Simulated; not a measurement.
Crystal: IrO2.

```xyz
12
Lattice="4.9034 0.0000 0.0000 0.0000 4.9034 0.0000 0.0000 0.0000 4.9034" Properties=species:S:1:pos:R:3 pbc="T T T"
Ir    0.0000    0.0000    0.0000
Ir    0.0000    2.4517    2.4517
Ir    2.4517    0.0000    2.4517
Ir    2.4517    2.4517    0.0000
O     1.7155    1.7155    1.7155
O     3.1879    4.1672    0.7362
O     0.7362    3.1879    4.1672
O     4.1672    0.7362    3.1879
O     3.1879    3.1879    3.1879
O     1.7155    0.7362    4.1672
O     4.1672    1.7155    0.7362
O     0.7362    4.1672    1.7155
```

Measurements of this composition are mostly on another form, of space group No. 136.

* Program: an electronic-structure code
* Task: relaxation of cell and atoms
* Functional: PBEsol
* Potentials or basis: built-in PAW
* Cutoff: 420 eV (not typed: the program's choice for these potentials)
* k mesh: 6 × 6 × 6
* Occupations: fermi-dirac, width 0.05 eV
* Spin: no spin polarisation

At the start: volume 9.82 Å³/atom.

Q: How do energy, volume and symmetry change on relaxing?

A: It ends after 6 steps and the volume is 9.58 Å³/atom (-2.5 %); space group Pa-3 (No. 205, to 0.05 Å).

Step by step:
| step | energy change (eV) | largest force (eV/Å) | volume (Å³) |
| --- | --- | --- | --- |
| 1 | 0.0000 | 0.0828 | 117.89 |
| 2 | -0.0906 | 0.0189 | 114.97 |
| 3 | -0.0904 | 0.0006 | 115.07 |
| 4 | -0.0764 | 0.0006 | 115.07 |
| 5 | -0.0769 | 0.0002 | 114.99 |
| 6 | -0.0759 | 0.0001 | 114.99 |

Final structure:
```
Ir O
1.0
     4.86282    0.00000    0.00000
     0.00000    4.86282    0.00000
     0.00000    0.00000    4.86282
Ir O
4 8
Direct
  0.00000 0.00000 0.00000
  0.00000 0.50000 0.50000
  0.50000 0.00000 0.50000
  0.50000 0.50000 0.00000
  0.34924 0.34924 0.34924
  0.65076 0.84924 0.15076
  0.15076 0.65076 0.84924
  0.84924 0.15076 0.65076
  0.65076 0.65076 0.65076
  0.34924 0.15076 0.84924
  0.84924 0.34924 0.15076
  0.15076 0.84924 0.34924
```

Caveat: the plane-wave basis is chosen anew once the cell has moved, so the energies of steps on either side of that aren't comparable; the pressure holds a Pulay correction of +0.9 GPa for the finite cutoff; the PAW data sets come from PBE, with cores solved anew for the run's functional, which leaves a small shift of forces and pressure.

Cost: a run of the PBEsol cell relaxation behind this (12 atoms in its input) took 12 s of wall time on 4 threads of Intel Xeon 6975P-C (Granite Rapids), with a peak memory of 0.62 GiB. Command: `dft run input.yaml --threads 4 --pin off --max-ram 11264MiB --backend cpu --events-out ev --progress --plain --runs-dir out`. The host was shared, and the program was a development build.
